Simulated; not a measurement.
Rb3Sb: do energies and stresses tell the same story?

The calculation used DFT PBE, scalar-relativistic, plane waves, PAW.

Cutoff 420 eV; k points 6×6×4 on the computed 8-atom cell (Γ-centred); Gaussian smearing, width 0.01 eV; no spin polarisation.

Relaxed cell: P6_3/mmc, a = 6.421 Å, b = 6.421 Å, c = 11.376 Å, α = 90.00°, β = 90.00°, γ = 120.00°, 8 atoms in the primitive cell. Whether it is the stable form of this composition wasn't checked.

Energies at zero smearing and pressures from the stress tensor, at volumes with shape and atoms relaxed:
```csv
V (Å³/atom),E − E(first) (meV/atom),P (GPa)
44.680,0.00,1.680
46.203,-13.41,1.159
47.726,-22.24,0.712
49.250,-27.15,0.336
50.773,-28.74,0.011
52.296,-27.49,-0.268
53.819,-23.82,-0.501
55.850,-15.77,-0.758
```

Q: Check P = −dE/dV between neighbouring volumes, and get the bulk modulus from the pressures alone.

A: With 1 eV/Å³ = 160.2 GPa:
```json
{"middle V (Å³/atom)": "45.442", "−ΔE/ΔV (GPa)": "1.410", "mean P (GPa)": "1.420"}
{"middle V (Å³/atom)": "46.965", "−ΔE/ΔV (GPa)": "0.929", "mean P (GPa)": "0.936"}
{"middle V (Å³/atom)": "48.488", "−ΔE/ΔV (GPa)": "0.516", "mean P (GPa)": "0.524"}
{"middle V (Å³/atom)": "50.011", "−ΔE/ΔV (GPa)": "0.168", "mean P (GPa)": "0.174"}
{"middle V (Å³/atom)": "51.534", "−ΔE/ΔV (GPa)": "-0.132", "mean P (GPa)": "-0.129"}
{"middle V (Å³/atom)": "53.058", "−ΔE/ΔV (GPa)": "-0.386", "mean P (GPa)": "-0.385"}
{"middle V (Å³/atom)": "54.835", "−ΔE/ΔV (GPa)": "-0.635", "mean P (GPa)": "-0.630"}
```

The two differ by 0.009 GPa at most. The mean of two end pressures misses the average over a step by about ΔV² P″/12, up to 0.007 GPa here; with that taken off 0.003 GPa remains. Around V = 50.773 Å³/atom, the two neighbours give B = −V ΔP/ΔV = 50.773 × 0.604 / 3.046 = 10.1 GPa, against B0 = 9.9 GPa from the Birch–Murnaghan fit of the energies.

Wall time of the runs with 8 atoms in the input, where recorded: PBE fixed-volume relaxation (7 runs), 39 to 60 s each; PBE cell relaxation, 63 s; PBE single point, 2 min. They ran on 2 threads of Arm Neoverse V1. Launch command: `dft run input.yaml --threads 2 --pin off --max-ram 5120MiB --backend cpu --events-out ev --progress --plain --runs-dir out`. The times give a sense of scale, and aren't a controlled comparison. The hosts were shared with other jobs. The program was a development build.
